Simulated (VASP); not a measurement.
# GeSe (Fm-3m) in VASP: single point with PBE

Aim: the single point of GeSe with PBE.

Program: VASP 6.6.1. These are calculated values, not measurements. Logs are shortened: lines on timing, memory, paths and dates and some standing lists are left out, and cuts for length are marked.

### Step 1. The structure

Symmetry: Fm-3m, No. 225, cubic system. Conventional cell: a = 5.617 Å, b = 5.617 Å, c = 5.617 Å, α = 90.00°, β = 90.00°, γ = 90.00°. Se (site symmetry m-3m) has 6 Ge at 2.81 Å as nearest neighbours. Around Ge (site symmetry m-3m) lie 6 Se at 2.81 Å.

Measurements of this composition are mostly on another form, of space group No. 62.

### Step 2. Single point, PBE

The input, INCAR:

```
SYSTEM = GeSe
PREC = Accurate
ENCUT = 520
EDIFF = 1E-7
ISMEAR = -1
SIGMA = 0.03
LREAL = .False.
LASPH = .True.
NELM = 100
ALGO = Normal
ISIF = 2
LWAVE = .False.
LCHARG = .False.
GGA = PE
NBANDS = 17
```

The input, KPOINTS:

```
Automatic mesh
0
Gamma
  5 5 5
  0 0 0
```

The input, POSCAR:

```
GeSe
1.0
    0.0000000000      2.8084536552      2.8084536552
    2.8084536552      0.0000000000      2.8084536552
    2.8084536552      2.8084536552      0.0000000000
Se Ge
1 1
Direct
    0.5000000000      0.5000000000      0.5000000000
    0.0000000000      0.0000000000      0.0000000000
```

Potentials or basis: VASP PAW PBE potentials, release 64 (Se, Ge_d).

Started as:

```
> cat potpaw_PBE.64/Se/POTCAR potpaw_PBE.64/Ge_d/POTCAR > POTCAR
> mpirun -np 1 vasp_std > vasp.out
```

OUTCAR:

```text
SYSTEM = GeSe
   PREC = Accurate
   ENCUT = 520
   EDIFF = 1E-7
   ISMEAR = -1
   LREAL = .False.
   LASPH = .True.
   NELM = 100
   ISIF = 2
   GGA = PE

 ion  position               nearest neighbor table
   1  0.500  0.500  0.500-   2 2.81   2 2.81   2 2.81   2 2.81   2 2.81   2 2.81
   2  0.000  0.000  0.000-   1 2.81   1 2.81   1 2.81   1 2.81   1 2.81   1 2.81

  LATTYP: Found a face centered cubic cell.
 ALAT       =     5.6169073104

  Lattice vectors:

 A1 = (   0.0000000000,   2.8084536552,   2.8084536552)
 A2 = (   2.8084536552,   0.0000000000,   2.8084536552)
 A3 = (   2.8084536552,   2.8084536552,   0.0000000000)

Analysis of symmetry for initial positions (statically):
=====================================================================
 Subroutine PRICEL returns:
 Original cell was already a primitive cell.

 Routine SETGRP: Setting up the symmetry group for a
 face centered cubic supercell.

 Subroutine GETGRP returns: Found 48 space group operations
 (whereof 48 operations were pure point group operations)
 out of a pool of 48 trial point group operations.

The static configuration has the point symmetry O_h .

Analysis of symmetry for dynamics (positions and initial velocities):
=====================================================================
 Subroutine PRICEL returns:
 Original cell was already a primitive cell.

 Routine SETGRP: Setting up the symmetry group for a
 face centered cubic supercell.

 Subroutine GETGRP returns: Found 48 space group operations
 (whereof 48 operations were pure point group operations)
 out of a pool of 48 trial point group operations.

The dynamic configuration has the point symmetry O_h .

 Subroutine INISYM returns: Found 48 space group operations
 (whereof 48 operations are pure point group operations),
 and found     1 'primitive' translations

----------------------------------------------------------------------------------------

                                     Primitive cell

  volume of cell :      44.3029

  direct lattice vectors                    reciprocal lattice vectors
     0.000000000  2.808453655  2.808453655    -0.178033915  0.178033915  0.178033915
     2.808453655  0.000000000  2.808453655     0.178033915 -0.178033915  0.178033915
     2.808453655  2.808453655  0.000000000     0.178033915  0.178033915 -0.178033915

  length of vectors
     3.971753248  3.971753248  3.971753248     0.308363787  0.308363787  0.308363787

  position of ions in fractional coordinates (direct lattice)
     0.500000000  0.500000000  0.500000000
     0.000000000  0.000000000  0.000000000

  ion indices of the primitive-cell ions
   primitive index   ion index
                 1           1
                 2           2

----------------------------------------------------------------------------------------

 KPOINTS: Automatic mesh

Automatic generation of k-mesh.
 Grid dimensions read from file:
 generate k-points for:    5    5    5

 Generating k-lattice:

  Cartesian coordinates                     Fractional coordinates (reciprocal lattice)
    -0.035606783  0.035606783  0.035606783     0.200000000  0.000000000  0.000000000
     0.035606783 -0.035606783  0.035606783     0.000000000  0.200000000  0.000000000
     0.035606783  0.035606783 -0.035606783     0.000000000  0.000000000  0.200000000

  Length of vectors
     0.061672757  0.061672757  0.061672757

  Shift w.r.t. Gamma in fractional coordinates (k-lattice)
     0.000000000  0.000000000  0.000000000

 Subroutine IBZKPT returns following result:
 ===========================================

 Found     10 irreducible k-points:

 Following reciprocal coordinates:
            Coordinates               Weight
  0.000000  0.000000  0.000000      1.000000
  0.200000  0.000000  0.000000      8.000000
  0.400000  0.000000  0.000000      8.000000
  0.200000  0.200000  0.000000      6.000000
  0.400000  0.200000  0.000000     24.000000
 -0.400000  0.200000  0.000000     24.000000
 -0.200000  0.200000  0.000000     12.000000
  0.400000  0.400000  0.000000      6.000000
 -0.400000  0.400000  0.000000     12.000000
 -0.400000  0.400000  0.200000     24.000000
   k-points           NKPTS =     10   k-points in BZ     NKDIM =     10   number of bands    NBANDS=     17
   number of dos      NEDOS =    301   number of ions     NIONS =      2
   total plane-waves  NPLWV =  27000
   dimension x,y,z NGX =    30 NGY =   30 NGZ =   30
   dimension x,y,z NGXF=    60 NGYF=   60 NGZF=   60
   ions per type =               1   1
   NGX,Y,Z   is equivalent  to a cutoff of  12.56, 12.56, 12.56 a.u.
   NGXF,Y,Z  is equivalent  to a cutoff of  25.11, 25.11, 25.11 a.u.
 SYSTEM =  GeSe
   PREC   = accura    normal or accurate (medium, high low for compatibility)
   ISTART =      0    job   : 0-new  1-cont  2-samecut
   ICHARG =      2    charge: 1-file 2-atom 10-const
   ISPIN  =      1    spin polarized calculation?
   LNONCOLLINEAR =      F non collinear calculations
   LSORBIT =      F    spin-orbit coupling
   LASPH  =      T    aspherical Exc in radial PAW
   ENCUT  =  520.0 eV  38.22 Ry    6.18 a.u.   7.38  7.38  7.38*2*pi/ulx,y,z
   NELM   =    100;   NELMIN=  2; NELMDL= -5     # of ELM steps
   EDIFF  = 0.1E-06   stopping-criterion for ELM
   LREAL  =      F    real-space projection
   EDIFFG = 0.1E-05   stopping-criterion for IOM
   NSW    =      0    number of steps for IOM
   IBRION =     -1    ionic relax: 0-MD 1-quasi-New 2-CG
   NFREE  =      0    steps in history (QN), initial steepest desc. (CG)
   ISIF   =      2    stress and relaxation
   ISYM   =      2    0-nonsym 1-usesym 2-fastsym
   POTIM  = 0.5000    time-step for ionic-motion
   TEBEG  =    0.0;   TEEND  =   0.0 temperature during run
   PSTRESS=    0.0 pullay stress
   NELECT =      20.0000    total number of electrons
   NUPDOWN=      -1.0000    fix difference up-down
   EMIN   =  10.00;   EMAX   =-10.00  energy-range for DOS
   EFERMI =   0.00;   METHOD = LEGACY
   ISMEAR =    -1;   SIGMA  =   0.03  broadening in eV -4-tet -1-fermi 0-gaus
   EFERMI_NEDOS =   21; number of points for ismear=-14 and -15
   IALGO  =     38    algorithm
   IMIX   =      4    mixing-type and parameters
     AMIX     =   0.40;   BMIX     =  1.00
     AMIX_MAG =   1.60;   BMIX_MAG =  1.00
  volume/ion in A,a.u.               =      22.15       149.49
  Fermi-wavevector in a.u.,A,eV,Ry     =   1.255859  2.373230 21.458864  1.577182
  Thomas-Fermi vector in A             =   2.389595
   LORBIT       =      0    0 simple, 1 ext, 2 COOP (PROOUT), +10 PAW based schemes
   GGA     = PE    functional components
   LHFCALC =     F    Hartree Fock is set to
   AEXX    =    0.0000 exact exchange contribution
   IVDW    =     0    specifies the selected vdW correction
   LEPSILON=     F    determine dielectric tensor
   LRPA    =     F    only Hartree local field effects (RPA)
 non-spin polarized calculation
  energy-cutoff  :      520.00
  volume of cell :       44.30
 maximum number of plane-waves:      1243
 NGX is ok and might be reduce to    30
   NGX = 15   NGY = 15   NGZ = 15

 number of electron      20.0000016 magnetization

 Free energy of the ion-electron system (eV)
  ---------------------------------------------------
  ext. energy  EPLUGINS =         0.00000000
  ---------------------------------------------------
  free energy    TOTEN  =        -8.45181059 eV

  energy without entropy =       -8.45181059  energy(sigma->0) =       -8.45181059

 E-fermi :   5.4240     XC(G=0): -10.1525

 val. band max:        4.8937973107   @ k =  -0.2000   0.2000   0.0000
 cond. band min:       5.9577004065   @ k =  -0.2000   0.2000   0.0000
 fundamental gap:      1.0639030958
 Fermi energy:         5.4239985973

 k-point     1 :       0.0000    0.0000    0.0000
  band No.  band energies     occupation
      1     -19.9171      2.00000
      2     -19.9171      2.00000
      3     -19.9140      2.00000
      4     -19.9140      2.00000
      5     -19.9140      2.00000
      6      -9.6751      2.00000
[... 9 lines left out ...]
     16      11.2355      0.00000
     17      13.6187      0.00000

 k-point     2 :       0.2000    0.0000    0.0000
  band No.  band energies     occupation
      1     -19.9179      2.00000
      2     -19.9179      2.00000
      3     -19.9136      2.00000
      4     -19.9125      2.00000
      5     -19.9125      2.00000
      6      -9.2901      2.00000
[... 9 lines left out ...]
     16      12.2621      0.00000
     17      16.1971      0.00000

 k-point     3 :       0.4000    0.0000    0.0000
  band No.  band energies     occupation
      1     -19.9196      2.00000
      2     -19.9196      2.00000
      3     -19.9131      2.00000
      4     -19.9098      2.00000
      5     -19.9098      2.00000
      6      -8.4133      2.00000
[... 9 lines left out ...]
     16      15.0247      0.00000
     17      17.2790      0.00000

 k-point     4 :       0.2000    0.2000    0.0000
  band No.  band energies     occupation
      1     -19.9200      2.00000
      2     -19.9160      2.00000
      3     -19.9149      2.00000
      4     -19.9116      2.00000
      5     -19.9116      2.00000
      6      -9.1685      2.00000
[... 9 lines left out ...]
     16      13.7177      0.00000
     17      14.2220      0.00000

 k-point     5 :       0.4000    0.2000    0.0000
  band No.  band energies     occupation
      1     -19.9221      2.00000
      2     -19.9168      2.00000
      3     -19.9143      2.00000
      4     -19.9100      2.00000
      5     -19.9092      2.00000
      6      -8.4546      2.00000
[... 9 lines left out ...]
     16      16.2801      0.00000
     17      17.1456      0.00000

 k-point     6 :      -0.4000    0.2000    0.0000
  band No.  band energies     occupation
      1     -19.9215      2.00000
      2     -19.9185      2.00000
      3     -19.9121      2.00000
      4     -19.9102      2.00000
      5     -19.9091      2.00000
      6      -8.0471      2.00000
[... 9 lines left out ...]
     16      15.0886      0.00000
     17      18.3136      0.00000

 k-point     7 :      -0.2000    0.2000    0.0000
  band No.  band energies     occupation
      1     -19.9189      2.00000
      2     -19.9189      2.00000
      3     -19.9130      2.00000
      4     -19.9115      2.00000
      5     -19.9105      2.00000
      6      -8.7279      2.00000
[... 9 lines left out ...]
     16      15.2651      0.00000
     17      15.8851      0.00000

 k-point     8 :       0.4000    0.4000    0.0000
  band No.  band energies     occupation
      1     -19.9262      2.00000
      2     -19.9163      2.00000
      3     -19.9143      2.00000
      4     -19.9077      2.00000
      5     -19.9077      2.00000
      6      -8.1084      2.00000
[... 9 lines left out ...]
     16      17.3133      0.00000
     17      18.7900      0.00000

 k-point     9 :      -0.4000    0.4000    0.0000
  band No.  band energies     occupation
      1     -19.9255      2.00000
      2     -19.9154      2.00000
      3     -19.9149      2.00000
      4     -19.9082      2.00000
      5     -19.9076      2.00000
      6      -7.8347      2.00000
[... 9 lines left out ...]
     16      16.8859      0.00000
     17      18.3071      0.00000

 k-point    10 :      -0.4000    0.4000    0.2000
  band No.  band energies     occupation
      1     -19.9236      2.00000
      2     -19.9168      2.00000
      3     -19.9132      2.00000
      4     -19.9103      2.00000
      5     -19.9077      2.00000
      6      -7.9278      2.00000
[... 9 lines left out ...]
     16      17.2558      0.00000
     17      17.6376      0.00000

------------------------ aborting loop because EDIFF is reached ----------------------------------------

  FORCE on cell =-STRESS in cart. coord.  units (eV):
  Direction    XX          YY          ZZ          XY          YZ          ZX
  --------------------------------------------------------------------------------------
  -------------------------------------------------------------------------------------
  Total        0.4048999      0.4048999      0.4048999      0.0000000      0.0000000      0.0000000
  in kB       14.6428799     14.6428799     14.6428799      0.0000000      0.0000000      0.0000000
  external PRESSURE =      14.6428799 kB  Pullay stress =       0.0000000 kB

 VOLUME and BASIS-vectors are now :
 -----------------------------------------------------------------------------
  energy-cutoff  :      520.00
  volume of cell :       44.30
      direct lattice vectors                 reciprocal lattice vectors
     0.000000000  2.808453655  2.808453655    -0.178033915  0.178033915  0.178033915
     2.808453655  0.000000000  2.808453655     0.178033915 -0.178033915  0.178033915
     2.808453655  2.808453655  0.000000000     0.178033915  0.178033915 -0.178033915

 POSITION                                       TOTAL-FORCE (eV/Angst)
 -----------------------------------------------------------------------------------
      2.80845      2.80845      2.80845        -0.000000     -0.000000     -0.000000
      0.00000      0.00000      0.00000         0.000000      0.000000      0.000000
 -----------------------------------------------------------------------------------
    total drift:                               -0.000000      0.000000      0.000000

  FREE ENERGIE OF THE ION-ELECTRON SYSTEM (eV)
  ---------------------------------------------------
  free  energy   TOTEN  =        -8.4518105938 eV

  energy  without entropy=       -8.4518105888  energy(sigma->0) =       -8.45181059
```

Run time: 5.6 s. Hardware: 1 thread of Intel Xeon 6975P-C (Granite Rapids), shared host; peak memory 0.16 GiB.

Results:

```yaml
Free_energy: -8.4518 eV
Pressure: 1.5 GPa
```

Caveat: this odd mesh misses L, where the gap lies, so gap, dielectric constants and Born charges aren't listed.
